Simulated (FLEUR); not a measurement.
# TiRh (P4/mmm) in FLEUR: notebook, part 2 of 2

FLEUR MaX-R8.1 (later development tree). Earlier steps stand in the parts before.

## Step 3: Equation of state, r2SCAN, 14.06 Å³/atom (volume scaled by 0.94)

Changes to inp.xml since step 2:

```diff
@@ -6,3 +6,3 @@
    <calculationSetup>
-      <cutoffs Kmax="4.52" Gmax="14.0" GmaxXC="14.0" numbands="0"/>
+      <cutoffs Kmax="4.67" Gmax="14.5" GmaxXC="14.5" numbands="0"/>
       <scfLoop itmax="80" minDistance="0.0001" maxIterBroyd="30" imix="Anderson" alpha="0.05" precondParam="0.0" spinf="2.0" sdNocoIR="T"/>
@@ -27,3 +27,3 @@
       <xi:include xmlns:xi="http://www.w3.org/2001/XInclude" href="sym.xml"> </xi:include>
-      <bulkLattice scale="1.0">
+      <bulkLattice scale="0.9795861087">
          <bravaisMatrix>
@@ -37,3 +37,3 @@
       <species name="Rhodium (Rh)" element="Rh" atomicNumber="45">
-         <mtSphere radius="2.55" gridPoints="843" logIncrement="0.015"/>
+         <mtSphere radius="2.47" gridPoints="843" logIncrement="0.015"/>
          <atomicCutoffs lmax="10" lnonsphr="10"/>
@@ -54,3 +54,3 @@
       <species name="Titanium (Ti)" element="Ti" atomicNumber="22">
-         <mtSphere radius="2.17" gridPoints="717" logIncrement="0.017"/>
+         <mtSphere radius="2.1" gridPoints="717" logIncrement="0.017"/>
          <atomicCutoffs lmax="9" lnonsphr="9"/>
```

Potentials or basis: all-electron, FLAPW.

The run is started by

```console
$ inpgen -f crystal.txt -profile fastHighL
$ # inp.xml edited to the form shown
$ fleur_MPI
```

It took 93 s on 1 thread of Arm Neoverse V1, shared host; peak memory 0.09 GiB.

Results (log left out):

| Item | Value |
| --- | --- |
| Free energy | -153456.6677 eV |
| Band gap on the k mesh | none (metal or under the smearing width) |
| Valence electrons inside the program's atomic spheres | Rh 15.96; Ti 9.73 (radii Rh 2.47, Ti 2.1 bohr) |

Caveat: the meta-GGA is that of a development version, with a GGA for the radial functions and cores and without core tails.

## Step 4: Equation of state, r2SCAN, 14.36 Å³/atom (volume scaled by 0.96)

Changes to inp.xml since step 3:

```diff
@@ -27,3 +27,3 @@
       <xi:include xmlns:xi="http://www.w3.org/2001/XInclude" href="sym.xml"> </xi:include>
-      <bulkLattice scale="0.9795861087">
+      <bulkLattice scale="0.9864848297">
          <bravaisMatrix>
```

The run is started by

```console
$ inpgen -f crystal.txt -profile fastHighL
$ # inp.xml edited to the form shown
$ fleur_MPI
```

Wall time 96 s (1 thread of Arm Neoverse V1, shared host); peak memory 0.09 GiB.

Results (log left out):

```
Free energy                                           : -153456.6978 eV
Band gap on the k mesh                                : none (metal or under the smearing width)
Valence electrons inside the program's atomic spheres : Rh 15.92; Ti 9.70 (radii Rh 2.47, Ti 2.1 bohr)
```

Caveat: the meta-GGA is that of a development version, with a GGA for the radial functions and cores and without core tails.

## Step 5: Equation of state, r2SCAN, 14.95 Å³/atom

Changes to inp.xml since step 4:

```diff
@@ -27,3 +27,3 @@
       <xi:include xmlns:xi="http://www.w3.org/2001/XInclude" href="sym.xml"> </xi:include>
-      <bulkLattice scale="0.9864848297">
+      <bulkLattice scale="1.0000000000">
          <bravaisMatrix>
```

The run is started by

```console
$ inpgen -f crystal.txt -profile fastHighL
$ # inp.xml edited to the form shown
$ fleur_MPI
```

Wall time 1.8 min (1 thread of Arm Neoverse V1, shared host); peak memory 0.09 GiB.

Results (log left out):

| Property | Result |
| --- | --- |
| Free energy | -153456.7062 eV |
| Band gap on the k mesh | none (metal or under the smearing width) |
| Valence electrons inside the program's atomic spheres | Rh 15.85; Ti 9.66 (radii Rh 2.47, Ti 2.1 bohr) |

Caveat: the meta-GGA is that of a development version, with a GGA for the radial functions and cores and without core tails.

## Step 6: Equation of state, r2SCAN, 15.55 Å³/atom (volume scaled by 1.04)

Changes to inp.xml since step 5:

```diff
@@ -27,3 +27,3 @@
       <xi:include xmlns:xi="http://www.w3.org/2001/XInclude" href="sym.xml"> </xi:include>
-      <bulkLattice scale="1.0000000000">
+      <bulkLattice scale="1.0131594038">
          <bravaisMatrix>
```

Potentials or basis: all-electron, FLAPW.

The run is started by

```console
$ inpgen -f crystal.txt -profile fastHighL
$ # inp.xml edited to the form shown
$ fleur_MPI
```

Run time: 1.9 min. Hardware: 1 thread of Arm Neoverse V1, shared host; peak memory 0.09 GiB.

The run converged. Its results:

| Item | Value |
| --- | --- |
| Free energy | -153456.6571 eV |
| Band gap on the k mesh | none (metal or under the smearing width) |
| Valence electrons inside the program's atomic spheres | Rh 15.80; Ti 9.62 (radii Rh 2.47, Ti 2.1 bohr) |

Caveat: the meta-GGA is that of a development version, with a GGA for the radial functions and cores and without core tails.

## Step 7: Equation of state, r2SCAN, 15.85 Å³/atom (volume scaled by 1.06)

Changes to inp.xml since step 6:

```diff
@@ -27,3 +27,3 @@
       <xi:include xmlns:xi="http://www.w3.org/2001/XInclude" href="sym.xml"> </xi:include>
-      <bulkLattice scale="1.0131594038">
+      <bulkLattice scale="1.0196128224">
          <bravaisMatrix>
```

The run is started by

```console
$ inpgen -f crystal.txt -profile fastHighL
$ # inp.xml edited to the form shown
$ fleur_MPI
```

Run time: 2.1 min. Hardware: 1 thread of Arm Neoverse V1, shared host; peak memory 0.09 GiB.

It converged, with:

```
Free energy                                           : -153456.6145 eV
Band gap on the k mesh                                : none (metal or under the smearing width)
Valence electrons inside the program's atomic spheres : Rh 15.77; Ti 9.61 (radii Rh 2.47, Ti 2.1 bohr)
```

Caveat: the meta-GGA is that of a development version, with a GGA for the radial functions and cores and without core tails.

## Step 8: Equation of state, r2SCAN

No new run: the results of the series are fitted here.

Results:

- Equilibrium volume: 14.73 Å³/atom
- Bulk modulus at fixed shape and positions: 205 GPa

Energy against volume, from the lowest point:
```csv
volume (Å³/atom),energy (meV/atom)
14.057,19.25
14.356,4.21
14.955,0.00
15.553,24.59
15.852,45.87
```

Caveat: the meta-GGA is that of a development version, with a GGA for the radial functions and cores and without core tails; the cell was scaled at fixed shape and fractional positions, which overstates the stiffness of a crystal with free parameters, most of all of layers and chains.
